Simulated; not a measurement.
VRu: computed properties

The calculation used an electronic-structure code, DFT PBE, scalar-relativistic, plane waves, PAW.

Settings: cutoff 420 eV, Γ-centred mesh 14×14×14 on the computed 2-atom cell, Gaussian smearing of 0.10 eV; no spin polarisation.

The structure is relaxed at this level of theory with its symmetry kept. Whether it is the stable form of this composition wasn't checked.

```yaml
crystal:
  lattice:
    - [3.00451, 0.00000, 0.00000]
    - [0.00000, 3.00451, 0.00000]
    - [0.00000, 0.00000, 3.00478]
  atoms:
    - { symbol: V, position: [0.50000, 0.50000, 0.50000] }
    - { symbol: Ru, position: [0.00000, 0.00000, 0.00000] }
```

| Property | Result |
| --- | --- |
| Space group | Pm-3m (No. 221) |
| Volume per atom | 13.56 Å³ |
| Formation energy from the elements' standard states (uncorrected) | -0.222 eV/atom |
| Kohn–Sham band gap | none (metal) |
| Density of states at the Fermi level | 3.11 states/eV per cell |
| Löwdin character within 0.5 eV of the Fermi level | V 3d 66 %, Ru 4d 30 % |
| Bulk modulus | 251 GPa |
| Its pressure derivative | 4.5 |
| Bader charges (e) | V (1 in the cell) 1.01, Ru (1 in the cell) -1.01 |

A ferromagnetic start lost its moments in a first run, so spin was left out; other magnetic orders weren't tried.

Cost: 9 runs of about 2.9 core-minutes in all, on Arm Neoverse V2 (shared hosts).